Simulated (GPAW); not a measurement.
# HfS2 (P-3m1) in GPAW: settings compared

The runs below take HfS2 through equation of state, band structure, dielectric tensor, with C09-vdW, MS2, vdW-DF, PBE.

All numbers are computed with GPAW 26.7.0; they aren't measurements. Logs are shortened: lines on timing, memory, paths and dates and some standing lists are left out, and cuts for length are marked. The log counts tension as positive stress, the text compression.

**The experiment to reproduce.**

“Stress-Tuned Optical Transitions in Layered 1T-MX2 (M= Hf, Zr, Sn; X= S, Se) Crystals”, 2022, arxiv:2210.12074 quotes, for a bulk crystal of HfS2: band gap 1.96 eV (indirect).

How close the calculation comes is told below.

## Step 1: The structure

It takes space group P-3m1 (No. 164, trigonal). Conventional cell: a = 3.640 Å, b = 3.640 Å, c = 6.056 Å, α = 90.00°, β = 90.00°, γ = 120.00°. Hf (site symmetry -3m) has 6 S at 2.54 Å as nearest neighbours. S (site symmetry 3m) has 3 Hf at 2.54 Å as nearest neighbours.

The cell is a database's computed one.

## Step 2: Equation of state, C09-vdW

run.py

```python
from ase.eos import EquationOfState
from ase.io import Trajectory, read
from ase.units import GPa
from gpaw import GPAW, PW

atoms = read('HfS2.xyz')

traj = Trajectory('eos.traj', 'w')
volumes, energies = [], []
for x in [0.94, 0.96, 0.98, 1.0, 1.02, 1.04, 1.06]:
    a = atoms.copy()
    a.set_cell(atoms.cell * x**(1 / 3), scale_atoms=True)
    calc = GPAW(mode=PW(600),
                xc={'name': 'C09-vdW', 'backend': 'libvdwxc'},
                kpts={'size': (6, 6, 3), 'gamma': True},
                occupations={'name': 'fermi-dirac', 'width': 0.05},
                nbands=24,
                convergence={'density': 1e-05, 'energy': 1e-05},
                maxiter=150,
                txt=f'eos-{x:.2f}.txt')
    a.calc = calc
    energies.append(a.get_potential_energy(force_consistent=True))
    volumes.append(a.get_volume())
    calc.write(f'eos-{x:.2f}.gpw')
    traj.write(a)
    print(f'{x:.2f} {volumes[-1]:10.4f} A^3 {energies[-1]:14.6f} eV', flush=True)

v0, e0, B = EquationOfState(volumes, energies, eos='birchmurnaghan').fit()
print(f'V0 = {v0:.4f} A^3, E0 = {e0:.6f} eV, B0 = {B / GPa:.2f} GPa')
```

HfS2.xyz

```xyz
3
Lattice="3.6396641800 0.0000000000 0.0000000000 -1.8198320900 3.1520416411 0.0000000000 0.0000000000 0.0000000000 6.0555624700" Properties=species:S:1:pos:R:3 pbc="T T T"
Hf     0.0000000000      0.0000000000      0.0000000000
S     -0.0000000002      2.1013610942      1.4294031071
S      1.8198320902      1.0506805469      4.6261593629
```

Potentials or basis: GPAW PAW data sets (gpaw-data 1.2.1), pw.

Run with:

```console
> OMP_NUM_THREADS=1 python run.py
```

What it wrote:

```text
__  _  _
 | _ |_)|_||  |
 |__||  | ||/\| - 26.7.0

Input parameters:
  mode=PW(ecut=600.0),
  convergence={'density': 1e-05, 'energy': 1e-05},
  kpts=MonkhorstPack(size=(6, 6, 3), gamma=True),
  maxiter=150,
  nbands=24,
  occupations=Occupations(name='fermi-dirac', width=0.05),
  xc=XC(name='C09-vdW', backend='libvdwxc')

Diagonalizing LCAO Hamiltonian
Converting LCAO to pw mode

            S

         S

       Hf

Atoms  # Å, Bohr magnetons
|   | symbol |         x |        y |        z |    initial magnetic moments |
|---|--------|-----------|----------|----------|-----------------------------|
| 0 |     Hf |  0.000000 | 0.000000 | 0.000000 | ( 0.0000,  0.0000,  0.0000) |
| 1 |      S | -0.000000 | 2.072961 | 1.410084 | ( 0.0000,  0.0000,  0.0000) |
| 2 |      S |  1.795237 | 1.036480 | 4.563636 | ( 0.0000,  0.0000,  0.0000) |

Unit cell  # Å
| periodic |         x |        y |        z |  lengths |     angles |
|----------|-----------|----------|----------|----------|------------|
|      yes |  3.590473 | 0.000000 | 0.000000 | 3.590473 |  90.000000 |
|      yes | -1.795237 | 3.109441 | 0.000000 | 3.590473 |  90.000000 |
|      yes |  0.000000 | 0.000000 | 5.973721 | 5.973721 | 120.000000 |

Number of symmetries: 12
Symmetry operations  # r_c * U_cc + t_c -> r_c
|    | kind |            matrix            |
|----|------|------------------------------|
|  0 |  σ   |  1, 1, 0,  0,-1, 0,  0, 0, 1 |
|  1 |  S6  |  1, 1, 0, -1, 0, 0,  0, 0,-1 |
|  2 |  E   |  1, 0, 0,  0, 1, 0,  0, 0, 1 |
|  3 |  C2  |  1, 0, 0, -1,-1, 0,  0, 0,-1 |
|  4 |  C2  |  0, 1, 0,  1, 0, 0,  0, 0,-1 |
|  5 |  C3  |  0, 1, 0, -1,-1, 0,  0, 0, 1 |
|  6 |  S6  |  0,-1, 0,  1, 1, 0,  0, 0,-1 |
|  7 |  σ   |  0,-1, 0, -1, 0, 0,  0, 0, 1 |
|  8 |  σ   | -1, 0, 0,  1, 1, 0,  0, 0, 1 |
|  9 |  i   | -1, 0, 0,  0,-1, 0,  0, 0,-1 |
| 10 |  C3  | -1,-1, 0,  1, 0, 0,  0, 0, 1 |
| 11 |  C2  | -1,-1, 0,  0, 1, 0,  0, 0,-1 |

BZ-sampling:
  Number of BZ points: 108
  Number of IBZ points: 17

  Monkhorst-Pack size: [6, 6, 3]
  Monkhorst-Pack shift: [0.08333333333333333, 0.08333333333333333, 0.0]

K-points  # in reciprocal-cell coordinates
|     |                                coordinates |     weight |
|-----|--------------------------------------------|------------|
|   0 | (  0.00000000,   0.00000000,   0.00000000) | 0.00925926 |
|   1 | (  0.00000000,   0.00000000,   0.33333333) | 0.01851852 |
|   2 | (  0.16666667,   0.00000000,  -0.33333333) | 0.05555556 |
|   3 | (  0.16666667,   0.00000000,   0.00000000) | 0.05555556 |
|   4 | (  0.16666667,   0.00000000,   0.33333333) | 0.05555556 |
|   5 | (  0.33333333,  -0.16666667,   0.00000000) | 0.05555556 |
|   6 | (  0.33333333,  -0.16666667,   0.33333333) | 0.11111111 |
|   7 | (  0.33333333,   0.00000000,  -0.33333333) | 0.05555556 |
|   8 | (  0.33333333,   0.00000000,   0.00000000) | 0.05555556 |
|   9 | (  0.33333333,   0.00000000,   0.33333333) | 0.05555556 |
| ... |                                            |            |
|  16 | (  0.50000000,   0.50000000,   0.33333333) | 0.05555556 |

Plane wave coefficients: 2244
Cutoff: 600.0 eV

Spin-components: 1 (collinear spins)
Bands:           24
Projectors:      16
Spin-degeneracy: 2
Datatype:        complex128

Parallelization:
  kpt:    1
  domain: 1
  band:   1

Density:
  Valence electrons: 24.0
  Components: 1
  Grid points: [21 21 35]
  Charge: 0.0  # |e|

Potential:
  Grid points: [21 21 35]

species:
  Hf:
    name:    Hafnium
    Z:       72.0
    valence: 12
    core:    60
    charge:  0.0  # [|e|]
    compensation charges:
      type: gauss
      rc: 0.41  # [Å]
      lmax: 2
    cutoffs:
      filter: 2.36  # [Å]
      core: 4.02  # [Å]
    projectors
    | kind |    occ | energy [eV] | rcut [Å] |
    |------|--------|-------------|----------|
    |   5s |  2.000 |     -66.831 |    1.397 |
    |   6s |  2.000 |      -5.097 |    1.397 |
    |   5p |  6.000 |     -35.599 |    1.307 |
    |   6p |  0.000 |      -1.401 |    1.307 |
    |   5d |  2.000 |      -2.699 |    1.334 |
    |    d |        |      24.513 |    1.334 |

    Using partial waves for Hf as LCAO basis

  S:
    name:    Sulfur
    Z:       16.0
    valence: 6
    core:    10
    charge:  0.0  # [|e|]
    compensation charges:
      type: gauss
      rc: 0.24  # [Å]
      lmax: 2
    cutoffs:
      filter: 1.77  # [Å]
      core: 1.66  # [Å]
    projectors
    | kind |    occ | energy [eV] | rcut [Å] |
    |------|--------|-------------|----------|
    |   3s |  2.000 |     -17.254 |    0.974 |
    |   3p |  4.000 |      -7.008 |    0.979 |
    |    s |        |       9.957 |    0.974 |
    |    p |        |      20.203 |    0.979 |
    |    d |        |       0.000 |    0.900 |

    Using partial waves for S as LCAO basis

Reference energy: -431601.355070  # eV

eigensolver:
  PPCG
  Converge bands: occupied
  niter=2

density mixing:
  MSR1-Mixer
  Pratt-step length: 0.05
  Maximum mixing coefficient: 0.75
  Old densities: 10
  SVD Regularization: 0.005
  Good broyden scale: 1.0
  Trust region scale: 1.0
  Backstep threshold: 4.0
  History deletion threshold: 6.0
  Fourier metric: weight=20.0, sigma=0.015

occupation numbers:
  Fermi-Dirac:
    width: 0.0500  # eV

poisson solver:
  ecut: 4800.0  # eV

xc functional:
  name: vdW-C09 with libvdwxc
  Mode: serial
  Semilocal: GGA_X_C09X+LDA_C_PW with 2 nearest neighbor stencil
  Corresponding non-local functional: vdW-DF
  Local blocksize: 42 x 42 x 70
  PAW datasets: PBE

convergence criteria:
- Maximum integral of absolute [dens]ity change: 1e-05 electrons / valence electron
- Maximum [total energy] change in last 3 cyles: 1e-05 eV / valence electron
- Maximum integral of absolute [eigenst]ate change: 4e-08 eV^2 / valence electron
maximum number of iterations: 150

SCF iterations
|iter     | |      energy | eigst |  dens |
|---------|-|-------------|-------|-------|
|iter:   1| |   95.711066 | -0.01 |       |
|iter:   2| |   95.859228 | -1.88 | -1.05 |
|iter:   3| |   96.378333 | -1.32 | -1.09 |
|iter:   4| |   96.383177 | -2.38 | -1.59 |
|iter:   5| |   96.395248 | -3.21 | -1.81 |
|iter:   6| |   96.394473 | -3.74 | -2.10 |
|iter:   7| |   96.394463 | -5.57 | -3.32 |
|iter:   8| |   96.394460c| -6.75 | -3.76 |
|iter:   9| |   96.394460c| -7.57c| -4.77 |
|iter:  10| |   96.394460c| -8.18c| -5.50c|

Converged in 10 steps
Energy contributions relative to reference atoms: (reference = -431601.355070)

Energy contributions:
  Kinetic:          31.298848
  Coulomb:         -32.331093
  Zero:             -0.328353
  External:          0.000000
  Xc:               97.755059
  Entropy:          -0.000001
  Spinorbit:         0.000000
  ----------------------------
  Free energy:      96.394460
  Extrapolated:     96.394460

dipole moment: (-6.514046, -11.282659, -21.675743)  # |e|*Ang

Fermi level: 5.738
Eigenvalues  # (at kpt = [0.000, 0.000, 0.000])
| band index |      eig [eV] | occ [0-2] |
|------------|---------------|-----------|
|          0 |       -56.665 |     2.000 |
|        ... |               |           |
|          4 |        -7.995 |     2.000 |
|          5 |        -6.185 |     2.000 |
|          6 |         0.399 |     2.000 |
|          7 |         2.279 |     2.000 |
|          8 |         2.279 |     2.000 |
|          9 |         5.093 |     2.000 |
[... 8 lines left out ...]
|         18 |        11.072 |     0.000 |
|         19 |        14.793 |     0.000 |
|        ... |               |           |
|         23 |        19.593 |     0.000 |

Gap: 1.164 eV
Transition (v -> c):
  (s=0, k=0, n=11, [0.00, 0.00, 0.00]) -> (s=0, k=16, n=12, [0.50, 0.50, 0.33])
Direct/indirect transitions are different
Direct gap: 1.890 eV
Transition at: (s=0, k=7, n=11, [0.33, 0.00, -0.33])
# Writing to eos-0.96.gpw (mode='')
```

stdout:

```text
0.94    65.3034 A^3      96.437832 eV
0.96    66.6928 A^3      96.394460 eV
0.98    68.0822 A^3      96.371883 eV
1.00    69.4717 A^3      96.367657 eV
1.02    70.8611 A^3      96.380121 eV
1.04    72.2505 A^3      96.407777 eV
1.06    73.6400 A^3      96.449200 eV
V0 = 69.1074 A^3, E0 = 96.367028 eV, B0 = 98.51 GPa
```

Run time: 69 s. Hardware: 1 thread of Intel Xeon 6975P-C (Granite Rapids), shared host; peak memory 0.26 GiB.

Results:

```
Equilibrium volume                        : 23.04 Å³/atom
Bulk modulus at fixed shape and positions : 99 GPa
Pressure derivative of the bulk modulus   : 4.0
```

Energy against volume, from the lowest point:
| volume (Å³/atom) | energy (meV/atom) |
| --- | --- |
| 21.768 | 23.39 |
| 22.231 | 8.93 |
| 22.694 | 1.41 |
| 23.157 | 0.00 |
| 23.620 | 4.15 |
| 24.084 | 13.37 |
| 24.547 | 27.18 |

Caveat: the cell was scaled at fixed shape and fractional positions, which overstates the stiffness of a crystal with free parameters, most of all of layers and chains; the PAW data sets were made with another functional, which shifts forces and pressure a little.

## Step 3: Band structure, MS2, spin-orbit coupling, no magnetisation

run.py

```python
import numpy as np
from ase.dft.bandgap import bandgap
from ase.io import read, write
from ase.units import GPa
from gpaw import GPAW, PW
from gpaw.spinorbit import soc_eigenstates

atoms = read('POSCAR')

calc = GPAW(mode=PW(600),
            xc='MGGA_X_MS2+GGA_C_REGTPSS',
            kpts={'size': (6, 6, 3), 'gamma': True},
            occupations={'name': 'fermi-dirac', 'width': 0.05},
            nbands=24,
            convergence={'density': 1e-05, 'energy': 1e-05},
            maxiter=150,
            txt='gpaw.txt')
atoms.calc = calc
energy = atoms.get_potential_energy()
forces = atoms.get_forces()
stress = atoms.get_stress()
calc.write('gs.gpw')
write('result.traj', atoms)
print(f'Energy: {energy:.6f} eV')
print('Forces (eV/A):')
print(forces.round(4))
print('Stress (GPa):', (stress / GPa).round(3))
print('Fermi level:', round(calc.get_fermi_level(), 4), 'eV')
print(f'Gap: {bandgap(calc)[0]:.4f} eV, direct: {bandgap(calc, direct=True)[0]:.4f} eV')

path = atoms.cell.bandpath('GMKGALHA,LM,KH', npoints=100, eps=1e-4)
bs_calc = calc.fixed_density(kpts=path, symmetry='off', nbands=38,
                             convergence={'bands': 'CBM+6.0', 'eigenstates': 1e-6}, txt='bands.txt')
bs = bs_calc.band_structure()
bs.write('bs.json')
print(f'Gap on the path: {bandgap(bs_calc)[0]:.4f} eV')

soc = soc_eigenstates(bs_calc, theta=90, phi=45, ignore_xc_potential=True)
np.savetxt('soc_bands.dat', soc.eigenvalues(), fmt='%.4f')
mesh = soc_eigenstates('gs.gpw', theta=90, phi=45, ignore_xc_potential=True)
np.savetxt('soc_mesh.dat', mesh.eigenvalues(), fmt='%.4f')
print('Fermi level with spin-orbit coupling:', round(mesh.fermi_level, 4), 'eV')
```

POSCAR

```
HfS2
1.0
    3.6396641800      0.0000000000      0.0000000000
   -1.8198320900      3.1520416411      0.0000000000
    0.0000000000      0.0000000000      6.0555624700
Hf S
1 2
Direct
    0.0000000000      0.0000000000      0.0000000000
    0.3333333333      0.6666666667      0.2360479500
    0.6666666667      0.3333333333      0.7639520500
```

Potentials or basis: GPAW PAW data sets (gpaw-data 1.2.1), pw.

Run with:

```console
> OMP_NUM_THREADS=1 python run.py
```

It took 2.5 min on 1 thread of Intel Xeon 6975P-C (Granite Rapids), shared host; peak memory 0.55 GiB.

It converged, with:

```
Free energy             : -3.1657 eV
Pressure                : 0.1 GPa
Largest force           : 0.030 eV/Å
Band gap on the k mesh  : 1.44 eV, indirect (least direct gap 2.16 eV)
Band gap along the path : 1.37 eV, indirect (least direct gap 2.17 eV)
```

Forces in eV/Å, atoms in the order of the input:
```
Hf   0.000  0.000  0.000
S    0.000  0.000  0.030
S    0.000  0.000 -0.030
```

Stress tensor (GPa, compression positive):
```
-0.23  0.00  0.00
 0.00 -0.23  0.00
 0.00  0.00  0.66
```

Levels at the corners of the path, in eV from the valence-band top:
```tsv
point	band 22	band 23	band 24	band 25	band 26	band 27
Γ	-0.03	-0.02	-0.02	2.15	2.15	2.19
M	-1.78	-1.26	-1.26	1.52	1.52	4.05
K	-2.03	-1.64	-1.64	2.79	2.79	3.76
Γ	-0.03	-0.02	-0.02	2.15	2.15	2.19
A	-0.26	-0.11	-0.11	2.14	2.14	2.16
L	-1.19	-0.85	-0.85	1.37	1.37	4.07
H	-1.80	-1.79	-1.79	2.93	2.93	3.51
A	-0.26	-0.11	-0.11	2.14	2.14	2.16
L	-1.19	-0.85	-0.85	1.37	1.37	4.07
M	-1.78	-1.26	-1.26	1.52	1.52	4.05
K	-2.03	-1.64	-1.64	2.79	2.79	3.76
H	-1.80	-1.79	-1.79	2.93	2.93	3.51
```

Caveat: spin-orbit coupling was added after a scalar SCF, so levels and gaps hold it while energy, forces, pressure and moments don't; this program's spin-orbit splittings come out too wide for heavy elements; the PAW data sets were made with another functional, which shifts forces and pressure a little.

## Step 4: Equation of state, vdW-DF

run.py

```python
from ase.eos import EquationOfState
from ase.io import Trajectory
from ase.spacegroup import crystal
from ase.units import GPa
from gpaw import GPAW, PW

# Hf 1a
# S 2d
atoms = crystal(['Hf', 'S'],
                basis=[[0.0, 0.0, 0.0],
                       [0.3333333333, 0.6666666667, 0.23604795]],
                spacegroup=164, setting=1,  # P-3m1
                cellpar=[3.63966418, 3.63966418, 6.05556247, 90.0, 90.0, 120.0],
                primitive_cell=True)

traj = Trajectory('eos.traj', 'w')
volumes, energies = [], []
for x in [0.94, 0.96, 0.98, 1.0, 1.02, 1.04, 1.06]:
    a = atoms.copy()
    a.set_cell(atoms.cell * x**(1 / 3), scale_atoms=True)
    calc = GPAW(mode=PW(600),
                xc={'name': 'vdW-DF', 'backend': 'libvdwxc'},
                kpts={'size': (6, 6, 3), 'gamma': True},
                occupations={'name': 'fermi-dirac', 'width': 0.05},
                nbands=24,
                convergence={'density': 1e-05, 'energy': 1e-05},
                maxiter=150,
                txt=f'eos-{x:.2f}.txt')
    a.calc = calc
    energies.append(a.get_potential_energy(force_consistent=True))
    volumes.append(a.get_volume())
    calc.write(f'eos-{x:.2f}.gpw')
    traj.write(a)
    print(f'{x:.2f} {volumes[-1]:10.4f} A^3 {energies[-1]:14.6f} eV', flush=True)

v0, e0, B = EquationOfState(volumes, energies, eos='birchmurnaghan').fit()
print(f'V0 = {v0:.4f} A^3, E0 = {e0:.6f} eV, B0 = {B / GPa:.2f} GPa')
```

Run with:

```console
> OMP_NUM_THREADS=1 python run.py
```

Wall time 90 s (1 thread of Intel Xeon Platinum 8488C (Sapphire Rapids), shared host); peak memory 0.28 GiB.

The run converged. Its results:

- Equilibrium volume: 24.52 Å³/atom (rough: see the caveat)
- Bulk modulus at fixed shape and positions: 87 GPa (rough)

Energy against volume, from the lowest point:
```csv
volume (Å³/atom),energy (meV/atom)
21.768,102.67
22.231,68.56
22.694,42.21
23.157,22.75
23.620,9.58
24.084,2.17
24.547,0.00
```

Caveat: the minimum lies near or beyond the end of the volumes run; the cell was scaled at fixed shape and fractional positions, which overstates the stiffness of a crystal with free parameters, most of all of layers and chains; the PAW data sets were made with another functional, which shifts forces and pressure a little. The run has no spin-orbit coupling, so splittings on Hf are missing.

(Continued in part 2 of 2.)
